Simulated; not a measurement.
Density of states of CuNi (R-3m, a = 2.513 Å, b = 2.513 Å, c = 12.409 Å, α = 90.00°, β = 90.00°, γ = 120.00°), in states per eV and primitive cell, averaged over bins of 0.3 eV. All numbers below come from DFT PBE, scalar-relativistic, plane waves, PAW.

Cutoff 420 eV; k points 21×21×21 on the computed 2-atom cell (Γ-centred); Gaussian smearing, width 0.10 eV; no spin polarisation.

The cell is relaxed at this level. The states (both spins) are summed by tetrahedra on a 32×32×32 mesh at the self-consistent density. Energies are bin centres; the table starts no lower than −8 eV and ends at 6 eV, or lower where the solved bands end.

It is a metal at this level.

```tsv
E − E_F (eV)	total	Ni 3d	Cu 3d	Cu 4s	Ni 4s
-7.90	0.16	0.00	0.00	0.09	0.07
-7.60	0.19	0.00	0.00	0.11	0.07
-7.30	0.22	0.00	0.00	0.12	0.08
-7.00	0.25	0.00	0.01	0.14	0.09
-6.70	0.26	0.01	0.01	0.15	0.09
-6.40	0.29	0.01	0.01	0.15	0.11
-6.10	0.33	0.02	0.02	0.16	0.13
-5.80	0.38	0.02	0.04	0.17	0.15
-5.50	0.45	0.04	0.07	0.18	0.16
-5.20	0.57	0.06	0.12	0.19	0.18
-4.90	0.79	0.11	0.25	0.22	0.21
-4.60	1.52	0.26	0.74	0.26	0.25
-4.30	2.35	0.45	1.42	0.22	0.24
-4.00	2.43	0.49	1.61	0.14	0.16
-3.70	4.21	1.07	2.88	0.09	0.11
-3.40	3.90	0.99	2.71	0.07	0.06
-3.10	4.52	0.86	3.47	0.07	0.02
-2.80	4.03	0.88	2.91	0.09	0.05
-2.50	5.29	1.65	3.37	0.07	0.09
-2.20	6.55	2.30	3.97	0.05	0.11
-1.90	3.99	1.80	1.98	0.03	0.07
-1.60	5.35	3.07	1.97	0.04	0.12
-1.30	3.95	2.14	1.57	0.04	0.10
-1.00	4.79	3.21	1.32	0.05	0.10
-0.70	4.49	3.38	0.93	0.04	0.06
-0.40	6.13	5.01	0.92	0.06	0.06
-0.10	2.51	2.08	0.26	0.06	0.06
0.20	1.16	0.86	0.09	0.10	0.07
0.50	0.85	0.49	0.08	0.12	0.09
0.80	0.74	0.34	0.07	0.13	0.10
1.10	0.68	0.25	0.06	0.13	0.10
1.40	0.63	0.19	0.06	0.13	0.10
1.70	0.58	0.14	0.05	0.12	0.10
2.00	0.54	0.11	0.04	0.10	0.10
2.30	0.54	0.10	0.03	0.09	0.09
2.60	0.53	0.09	0.03	0.08	0.09
2.90	0.49	0.07	0.02	0.07	0.08
3.20	0.46	0.06	0.02	0.07	0.07
3.50	0.42	0.05	0.01	0.06	0.06
3.80	0.39	0.04	0.01	0.05	0.05
4.10	0.36	0.03	0.01	0.04	0.04
4.40	0.31	0.02	0.01	0.03	0.03
4.70	0.29	0.02	0.01	0.03	0.03
5.00	0.28	0.02	0.01	0.03	0.03
5.30	0.52	0.05	0.02	0.14	0.13
5.60	0.58	0.05	0.02	0.15	0.16
```

The columns after the total are the Löwdin projections on the occupied valence shells of the potentials. The rest of the total lies in shells that are empty in the free atom, which aren't projected, and between the atoms.

Spin polarisation was left out, and a magnetic state may lie lower.

A ferromagnetic start lost its moments in a first run, so spin was left out; other magnetic orders weren't tried.

Whether CuNi exists in this form wasn't checked.

Cost: 1 run of about 2 core-minutes, on Arm Neoverse V1 (shared hosts).